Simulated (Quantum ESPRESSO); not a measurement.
A calculation with Quantum ESPRESSO 7.5 of Cr (native input, structure typed inline):

pw.in

```
&CONTROL
  calculation = 'scf'
  prefix = 'pwscf'
  outdir = './tmp'
  pseudo_dir = './pseudo'
  tprnfor = .true.
  tstress = .true.
  disk_io = 'low'
/
&SYSTEM
  ibrav = 0
  celldm(1) = 8
  nat = 2
  ntyp = 1
  ecutwfc = 45
  ecutrho = 360
  nbnd = 24
  occupations = 'smearing'
  smearing = 'fd'
  degauss = 0.00367493
  nspin = 2
  starting_magnetization(1) = 0.2143
/
&ELECTRONS
  conv_thr = 4d-10
  electron_maxstep = 120
  mixing_beta = 0.3
/
ATOMIC_SPECIES
Cr    51.9961 cr_pbesol_v1.5.uspp.F.UPF
CELL_PARAMETERS alat
  0.6410895877793   0.0000000000000   0.0000000000000
 -0.3205447938896   0.5551998691254   0.0000000000000
  0.0000000000000   0.0000000000000   1.0417115262000
ATOMIC_POSITIONS crystal
Cr     0.6666666667    0.3333333333    0.7500000000
Cr     0.3333333333    0.6666666667    0.2500000000
K_POINTS automatic
11 11 6 0 0 0
```

The input pp_density.in:

```
&INPUTPP
  prefix = 'pwscf'
  outdir = './tmp'
  filplot = 'density.dat'
  plot_num = 0
/
&PLOT
  nfile = 1
  filepp(1) = 'density.dat'
  iflag = 3
  output_format = 6
  fileout = 'density.cube'
/
```

pp_potential.in

```
&INPUTPP
  prefix = 'pwscf'
  outdir = './tmp'
  filplot = 'potential.dat'
  plot_num = 11
/
&PLOT
  nfile = 1
  filepp(1) = 'potential.dat'
  iflag = 3
  output_format = 6
  fileout = 'potential.cube'
/
```

The input pp_spin.in:

```
&INPUTPP
  prefix = 'pwscf'
  outdir = './tmp'
  filplot = 'spin.dat'
  plot_num = 6
/
&PLOT
  nfile = 1
  filepp(1) = 'spin.dat'
  iflag = 3
  output_format = 6
  fileout = 'spin.cube'
/
```

Potentials or basis: GBRV 1.5 PBEsol.

Command:

```console
$ OMP_NUM_THREADS=1 mpirun -n 2 pw.x -nk 2 -in pw.in > pw.out
$ OMP_NUM_THREADS=1 mpirun -n 1 pp.x -in pp_density.in > pp_density.out
$ OMP_NUM_THREADS=1 mpirun -n 1 pp.x -in pp_potential.in > pp_potential.out
$ OMP_NUM_THREADS=1 mpirun -n 1 pp.x -in pp_spin.in > pp_spin.out
```

This isn't the form of Cr at room conditions, which is bcc.

Q: Write the same calculation in another form: ASE script, structure typed inline.

A: As run:

run.py

```python
import numpy as np
from ase.calculators.espresso import Espresso, EspressoProfile
from ase import Atoms

atoms = Atoms(['Cr', 'Cr'],
              cell=[[2.714, 0.0, 0.0], [-1.357, 2.3503929459, 0.0], [0.0, 0.0, 4.41]],
              scaled_positions=[[0.6666666667, 0.3333333333, 0.75], [0.3333333333, 0.6666666667, 0.25]],
              pbc=True)
atoms.set_initial_magnetic_moments([3.0, 3.0])

input_data = {
    'control': {'calculation': 'scf', 'prefix': 'pwscf', 'outdir': './tmp', 'tprnfor': True, 'tstress': True, 'disk_io': 'nowf'},
    'system': {'ecutwfc': 45.0, 'ecutrho': 360.0, 'nbnd': 24, 'occupations': 'smearing', 'smearing': 'fd', 'degauss': 0.00367493, 'nspin': 2},
    'electrons': {'conv_thr': 4e-10, 'electron_maxstep': 120, 'mixing_beta': 0.3},
}
pseudopotentials = {'Cr': 'cr_pbesol_v1.5.uspp.F.UPF'}
profile = EspressoProfile(command='mpirun -n 2 pw.x -nk 2', pseudo_dir='pseudo')
dft = Espresso(profile=profile, input_data=input_data, pseudopotentials=pseudopotentials, kpts=(11, 11, 6), koffset=(0, 0, 0))
atoms.calc = dft

print(f'energy {atoms.get_potential_energy():.8f} eV')
print('forces (eV/A)')
print(np.round(atoms.get_forces(), 6))
print('stress (eV/A^3, Voigt)')
print(np.round(atoms.get_stress(), 8))
print(f'Fermi level {dft.get_fermi_level():.4f} eV')
```

Potentials or basis: GBRV 1.5 PBEsol.

The run is started by

```sh
$ OMP_NUM_THREADS=1 python run.py
```

Both were run:

|  | native input, structure typed inline | ASE script, structure typed inline |
| --- | --- | --- |
| Pressure | -31.9 GPa | -31.9 GPa |
| Band gap on the k mesh | none (metal or under the smearing width) | none (metal or under the smearing width) |
| Net moment | 1.76 μB per cell | 1.76 μB per cell |
| Absolute moment | 1.76 μB per cell | 1.76 μB per cell |
| Site moments | Cr +0.81 μB | Cr +0.81 μB |
| Valence electrons inside the program's atomic spheres | Cr 12.54 | Cr 12.54 |

Keys that steer only the numerical path or the files written may differ.

Caveat: the pressure on the cell as given is tens of GPa.

Timing: two timed runs behind this (PBEsol single point; inputs of 2 atoms) needed 52 s of wall time each, on 2 MPI ranks of Arm Neoverse V1. The hosts were shared, so the times are rough.
